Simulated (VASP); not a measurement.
A run of VASP 6.6.1:

INCAR

```
SYSTEM = NiH2O2
PREC = Accurate
ENCUT = 550
EDIFF = 1E-7
ISMEAR = 0
SIGMA = 0.05
LREAL = .False.
LASPH = .True.
NELM = 120
ALGO = Normal
ISIF = 2
LWAVE = .False.
LCHARG = .True.
ISPIN = 2
MAGMOM = 1 0 0 0 0
LORBIT = 11
LMAXMIX = 4
GGA = PS
LELF = .True.
LVHAR = .True.
```

KPOINTS

```
regular mesh
0
Gamma
  9 9 6
  0 0 0
```

POSCAR

```
NiH2O2
3.3412
    0.999986837813      0.000000000000      0.000000000000
   -0.499993418921      0.866014004998      0.000000000000
    0.000000000000      0.000000000000      1.315842212379
Ni O H
1 2 2
Direct
    0.3333333333      0.6666666667      0.9885390000
    0.6666666667      0.3333333333      0.2072570000
    0.0000000000      0.0000000000      0.7906580000
    0.6666666667      0.3333333333      0.4302560000
    0.0000000000      0.0000000000      0.0170260000
```

Potentials or basis: VASP PAW PBE potentials, release 64 (Ni_GW, O_GW, H_GW).

The run is started by

```sh
$ cat potpaw_PBE.64/Ni_GW/POTCAR potpaw_PBE.64/O_GW/POTCAR potpaw_PBE.64/H_GW/POTCAR > POTCAR
$ mpirun -np 1 vasp_std > vasp.out
```

Hardware: 1 thread of Intel(R) Xeon(R) 6975P-C (Granite Rapids), with other jobs on the host.

Question: Estimate the wall time of this run.

Answer: It took 62 s on 1 thread of Intel(R) Xeon(R) 6975P-C (Granite Rapids), with other jobs on the host, peak memory 0.26 GiB. Counts: scf iterations 18, k points 62.
